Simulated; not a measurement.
# What moves the field gradients of BaPbO3?

Cell of run 1: a COD entry.

Space group Imma (No. 74); a = 6.0070, b = 8.4760, c = 6.0630 Å.

```csv
site,Wyckoff,site symmetry,x,y,z
Ba,4e,mm2,0.5000,0.7500,0.4967
Pb,4b,2/m..,0.0000,0.0000,0.5000
O5,8g,.2.,0.2500,0.9687,0.2500
O9,4e,mm2,0.0000,0.2500,0.4453
```

One atom of each set is listed; the run and its k-mesh use a cell of 10 atoms with edges of 6.01, 6.01, 6.01 Å.

Relaxed positions (PBE, cell held):

Ba (0.5000, 0.7500, 0.4938)
Pb (0.0000, 0.0000, 0.5000)
O5 (0.2500, 0.9574, 0.2500)
O9 (0.0000, 0.2500, 0.4253)

All runs are DFT with the program (plane waves and PAW, scalar-relativistic unless spin–orbit coupling is named, Γ-centred meshes, Fermi–Dirac smearing where given) in this cell.

Run 1: PBE, atoms as given; 420 eV, 7×7×7 k-points, smearing 0.02 eV.
Run 2: PBE, atoms relaxed; 420 eV, 7×7×7 k-points, smearing 0.02 eV.
Run 3: r2SCAN, at the relaxed atoms; 500 eV, 7×7×7 k-points, smearing 0.02 eV.
Run 4: PBE with spin–orbit coupling, at the relaxed atoms; 420 eV, 7×7×7 k-points, smearing 0.02 eV.
Run 5: LDA, at the relaxed atoms; 420 eV, 7×7×7 k-points, smearing 0.02 eV.

```json
{"run": "1", "Ba V_zz (η)": "-3.78 (0.66)", "Pb V_zz (η)": "-1.51 (0.99)", "O5 V_zz (η)": "12.17 (0.07)"}
{"run": "2", "Ba V_zz (η)": "?", "Pb V_zz (η)": "?", "O5 V_zz (η)": "?"}
{"run": "3", "Ba V_zz (η)": "-7.22 (0.65)", "Pb V_zz (η)": "-2.43 (0.38)", "O5 V_zz (η)": "12.49 (0.11)"}
{"run": "4", "Ba V_zz (η)": "-6.86 (0.64)", "Pb V_zz (η)": "-2.34 (0.29)", "O5 V_zz (η)": "12.54 (0.11)"}
{"run": "5", "Ba V_zz (η)": "-6.93 (0.63)", "Pb V_zz (η)": "-2.45 (0.27)", "O5 V_zz (η)": "12.15 (0.12)"}
```

V_zz in 10²¹ V/m²; 3 of the 4 sets of like atoms are followed.

(1) Estimate the row of run 2.

## Answers

(1) Ba: -6.86 (0.65); Pb: -2.43 (0.31); O5: 12.27 (0.11). It lies nearest to run 5, from whose tensors on these sites it differs by 0.12 at most (largest principal value of the difference, on O5). Taken one at a time, the positions of the atoms (as given or relaxed) move the tensors on these sites by up to 3.08 (largest principal value of the change, on Ba), the functional (between the two that differ most) by 0.36 (Ba), spin–orbit coupling by 0.27 (O5).

In runs 1, 2, 3, 4, 5 the gap is small for the k-mesh or the smearing, and small gradients can still move by 0.1 × 10²¹ V/m² or more. In run 1 the atoms aren't at the calculated equilibrium (largest force 0.27 eV/Å). The cell isn't the equilibrium one in runs 1, 2, 4 (calculated pressure 7, 7, 7 GPa), and the entry's cell may itself be off.

Cost: 5 timed runs behind this (inputs of 10 atoms) needed 7.8 to 79 s of wall time each (median 16 s), on 4 threads of Intel Xeon 6975P-C (Granite Rapids). Launch command: `dft run input.yaml --threads 4 --pin off --max-ram 8192MiB --backend cpu --events-out ev --progress --plain --runs-dir out`. The hosts were shared with other jobs. The program was a development build.
